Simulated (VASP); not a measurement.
Runs of VASP 6.6.1 on CeO. The structure is cubic, space group Fm-3m (No. 225). Conventional cell: a = 4.966 Å, b = 4.966 Å, c = 4.966 Å, α = 90.00°, β = 90.00°, γ = 90.00°. Ce (site symmetry m-3m) has 6 O at 2.48 Å as nearest neighbours. Around O (site symmetry m-3m) lie 6 Ce at 2.48 Å. The cell comes from a database or a generator and needn't be the stable form of this composition.

| task | potentials or basis | cell | k mesh | cutoff (eV) | smearing | gap on the mesh (eV) | pressure (GPa) | moment (μB) |
| --- | --- | --- | --- | --- | --- | --- | --- | --- |
| single point | VASP PAW PBE potentials, release 64 (Ce, O) | as given | 9 × 9 × 9 | 520 | fermi-dirac 0.05 eV | none | 1.6 | 0.00 |
| single point | VASP PAW PBE potentials, release 64 (Ce, O) | atoms moved at random, drawn with an rms of 0.05 Å | 9 × 9 × 9 | 520 | fermi-dirac 0.05 eV | none | 2.2 | 0.00 |
| single point | VASP PAW PBE potentials, release 64 (Ce, O_s) | as given | 13 × 13 × 13 | 900 | gaussian 0.02 eV | none | 1.9 | (b) |
| single point | VASP PAW PBE potentials, release 64 (Ce, O_s) | as given | 8 × 8 × 8 | 900 | gaussian 0.02 eV | none | 2.0 | (a) |

Alike in all rows: level PBE; spin collinear, ferromagnetic start.

Problem. Fill in the values left out.

Solution. (a) 0.10; (b) 0.08.

Caveats: the magnetic or orbital state may not be the lowest; spin-orbit coupling is left out, which moves the levels of the heavy elements; without U or exact exchange the f levels are misplaced, which can close gaps and shift moments and volumes.

A k mesh can miss the band edges, and the runs leave out spin-orbit coupling on Ce.

A gap of «none» marks a metal or a gap under the smearing width.

Cost: 4 timed runs behind this (PBE single point; inputs of 2 atoms) took 40 s to 4.6 min of wall time each, on one MPI rank of various AMD EPYC and Intel Xeon processors. Launch command: `mpirun -np 1 vasp_std > vasp.out`. The hosts were shared, so the times are rough.
